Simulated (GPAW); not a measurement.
The system is Mo2C.

```
CELL_PARAMETERS angstrom
3.05605 0.00000 0.00000
-1.52802 2.64662 0.00000
0.00000 0.00000 4.63896
ATOMIC_POSITIONS crystal
Mo 0.66667 0.33333 0.75023
Mo 0.33333 0.66667 0.24977
C 0.00000 0.00000 0.50000
```

The cell comes from a database or a generator and needn't be the stable form of this composition.

Base run:

| Quantity | Value |
| --- | --- |
| Program | GPAW 26.7.0 |
| Functional | LDA |
| Potentials or basis | the program's PAW data sets (release 1.2.1) made for this functional |
| Cutoff | 800 eV |
| Basis | pw |
| k mesh | 8 × 8 × 5 |
| Occupations | fermi-dirac, width 0.05 eV |
| Spin | no spin polarisation |

Its results: pressure -12.0 GPa; largest force 0.379 eV/Å.

The run is repeated on the same cell with these changes: functional from LDA to r2SCAN; potentials or basis from the program's PAW data sets (release 1.2.1) made for this functional to GPAW PAW data sets (gpaw-data 1.2.1). What comes out?

Pressure -0.4 GPa; largest force 0.028 eV/Å.

Caveats: the PAW data sets were made with another functional, which shifts forces and pressure a little (some runs).

Not every run made on this cell is shown here.

Wall-clock times with 3 atoms in the input: LDA band structure, 34 s on one thread of AMD EPYC 9R45 (Zen 5); r2SCAN band structure, 3.9 min on one thread of Arm Neoverse V1. This isn't a like-for-like benchmark. The hosts were shared with other jobs, which can slow a run.
